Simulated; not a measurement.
## MgS (Niningerite): the effect of functional

The system is MgS (Niningerite).

```
S Mg
1.0
     0.00000    2.63589    2.63589
     2.63589    0.00000    2.63589
     2.63589    2.63589    0.00000
S Mg
1 1
Direct
  0.50000 0.50000 0.50000
  0.00000 0.00000 0.00000
```

The cell isn't the ideal one: volume scaled by 1.04.

Alike in all runs:

```yaml
Program: an electronic-structure code
Task: single point
Potentials_or_basis: all-electron LAPW, scalar-relativistic
Cutoff: 179 eV (chosen from the basis error)
Basis_error_allowed: 0.001 eV/atom
k_mesh: 9 × 9 × 9
Occupations: fermi-dirac, width 0.05 eV
Spin: no spin polarisation
```

```csv
functional,gap on the mesh (eV),pressure (GPa)
LDA,2.61,-5.8
PBEsol,?,?
r2SCAN,3.51,-2.9
```

Question: What does the run with functional PBEsol give?

Answer: gap on the mesh 2.75 eV; pressure -3.6 GPa.

Caveats: an odd mesh through Γ misses points on the zone boundary, where band edges often lie.

Wall-clock times with 2 atoms in the input: LDA single point, 1.2 s; PBEsol single point, 1.2 s; r2SCAN single point, 1.7 s. They ran on one thread of AMD EPYC 9B45 (Zen 5). This isn't a like-for-like benchmark. The hosts were shared, and the program was a development build.
